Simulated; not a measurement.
# TiO2 (Rutile): a relaxation, part 1 of 2

This session takes TiO2 (Rutile) and sets out to relax the bulk.

Program: an electronic-structure code. Level of theory: DFT PBE+D3(BJ), scalar-relativistic, plane waves, PAW. These are calculated values, not measurements.

1 further run of the same task is left out (set aside as unsound or not needed).

**Measured values to compare with.**

From “Phonon quarticity induced by changes in phonon-tracked hybridization during lattice expansion and its stabilization of rutile TiO2”, 2015, arxiv:1502.04667, for a powder of TiO2 at 300 K: lattice constant a 4.592 Å; lattice constant c 2.958 Å.

The results are compared with them further down.

### 1 The system as given

The structure is tetragonal, space group P4_2/mnm (No. 136). Conventional cell: a = 4.592 Å, b = 4.592 Å, c = 2.957 Å, α = 90.00°, β = 90.00°, γ = 90.00°. Ti (site symmetry mmm) is surrounded by 6 O at 1.95 to 1.98 Å. O (site symmetry m2m) has 3 Ti at 1.95 to 1.98 Å as nearest neighbours.

As a file:

```
Ti O
1.0
     4.59220    0.00000    0.00000
     0.00000    4.59220    0.00000
     0.00000    0.00000    2.95740
Ti O
2 4
Direct
  0.00000 0.00000 0.00000
  0.50000 0.50000 0.50000
  0.30496 0.30496 0.00000
  0.19504 0.80496 0.50000
  0.69504 0.69504 0.00000
  0.80496 0.19504 0.50000
```

Source of the structure: the Crystallography Open Database.

### 2 Probe: one point at the start

File input.yaml:

```yaml
crystal:
  lattice:
    - [4.5922, 0.0, 0.0]
    - [0.0, 4.5922, 0.0]
    - [0.0, 0.0, 2.9574]
  atoms:
    - { symbol: Ti, position: [0.0, 0.0, 0.0] }
    - { symbol: Ti, position: [0.5, 0.5, 0.5] }
    - { symbol: O, position: [0.30496, 0.30496, 0.0] }
    - { symbol: O, position: [0.19504, 0.80496, 0.5] }
    - { symbol: O, position: [0.69504, 0.69504, 0.0] }
    - { symbol: O, position: [0.80496, 0.19504, 0.5] }
basis:
  ecutwfc: 420
kpoints:
  mp_grid: { grid: [4, 4, 6] }
hamiltonian:
  xc: pbe
  dispersion: d3bj
scf:
  occupations: { method: gaussian, width: 0.1 }
output:
  forces: true
  stress: true
  eigenvalues: true
```

Command:

```sh
dft run input.yaml --threads 4 --pin off --max-ram 10240MiB --backend cpu --events-out ev --progress --plain --runs-dir out
```

Standard output:

```text
[... 31 lines left out ...]
SCF 1 converged in 6 iterations: F = -7278.772429 eV  dr2 = 8.33e-8
SCF converged after 6 iterations
Free energy (F): -7278.772429 eV
Harris-Foulkes:  -7278.772429 eV  (|F-HF|=8.01e-8)
Internal energy: -7278.772429 eV  (E = F + TS)
E sigma→0 (E₀):  -7278.772429 eV
Fermi energy:    10.097110 eV
--- Per-component energies (eV) ---
  E_band       = -390.221019
  E_kinetic    = 1247.537033
  E_local      = -3084.272235  (includes V_loc(G=0)·N_el)
  E_nonlocal   = 196.446288
  E_hartree    = 1175.039010
  E_xc         = -492.945680
  E_vxc        = -624.333983  (∫ρ·V_xc dr)
  E_paw        = -2721.998352  (= ΣΔE_a)
  E_vpaw       = -475.681002  (= ΣTr[D̂ρ^β])
  E_aug_tail   = 0.010094  (compensation charges beyond the density's cutoff)
  E_ewald      = -3597.094824
  E_disp       = -1.493761  (pairwise vdW)
  E_smearing   = -0.000000  (= −TS)
  E_closure    = -0.000000  (closes the sum)
  Σ components = -7278.772429   (vs F -7278.772429, Δ=0.00e0)
--- Forces (eV/Å), atoms counted from 1 ---
  atom   1  Ti     0.00000000    -0.00000000     0.00000000
  atom   2  Ti     0.00000000     0.00000000     0.00000000
  atom   3  O     -0.07252726    -0.07252726     0.00000000
  atom   4  O      0.07252726    -0.07252726     0.00000000
  atom   5  O      0.07252726     0.07252726     0.00000000
  atom   6  O     -0.07252726     0.07252726     0.00000000
  max |Σ_I F_I| component: 0.00e0 eV/Å
--- Stress (GPa, compression-positive) ---
        1.681340       0.000000       0.000000
        0.000000       1.681340       0.000000
        0.000000       0.000000       0.904763
  P = ⅓ Tr σ = 1.4225 GPa (14.225 kbar)
--- Band table (eV; the first three rows and the last of 24) ---
  k-point 0: bands = ["-47.7029", "-47.6856", "-24.0248", "-24.0248", "-23.8570", "-23.8570", "-23.8171", "-23.7820", "-9.0622", "-7.8925", "-7.1418", "-7.1418", "3.3834", "3.7947", "4.2344", "5.3161", "5.3161", "6.6052", "6.6052", "7.1723", "8.4507", "8.7092", "8.7092", "9.1486", "11.0457", "11.3540", "11.5786", "11.6682", "11.6682", "13.5600"]
  k-point 1: bands = ["-47.6915", "-47.6766", "-23.9947", "-23.9947", "-23.9312", "-23.9023", "-23.8522", "-23.8522", "-8.7801", "-7.7370", "-7.2743", "-7.2743", "3.7739", "4.0869", "4.5521", "5.0931", "5.0931", "6.4283", "7.0750", "7.0750", "7.4614", "8.1880", "8.1880", "8.9889", "11.4299", "11.5699", "11.6117", "12.0017", "12.0017", "13.5227"]
  k-point 2: bands = ["-47.6679", "-47.6592", "-24.1518", "-24.1367", "-23.9279", "-23.9279", "-23.8483", "-23.8483", "-8.1355", "-7.5370", "-7.5370", "-7.4931", "4.5782", "4.6350", "5.1301", "5.1301", "5.3824", "5.4581", "6.0680", "7.1246", "7.1246", "7.5845", "7.5845", "8.1705", "11.5177", "11.8932", "12.3147", "12.5865", "12.5865", "12.9164"]
  k-point 23: bands = ["-47.6531", "-47.6531", "-24.2539", "-24.2539", "-23.8810", "-23.8810", "-23.8634", "-23.8634", "-7.7596", "-7.7596", "-7.4716", "-7.4716", "4.4302", "4.4302", "4.5923", "4.5923", "5.6227", "5.6227", "6.4348", "6.4348", "7.8714", "7.8714", "8.4791", "8.4791", "11.7612", "11.7612", "12.3802", "12.3802", "12.3920", "12.3920"]
```

It took 0.43 s on 4 threads of Intel Xeon 6975P-C (Granite Rapids), shared host; peak memory 0.43 GiB.

The probe gives pressure 1.4 GPa, largest force 0.10 eV/Å, gap on this mesh 1.90 eV. By this gap the next run takes a mesh of 6×6×10 and a smearing of 0.02 eV.

(Continued in part 2 of 2.)
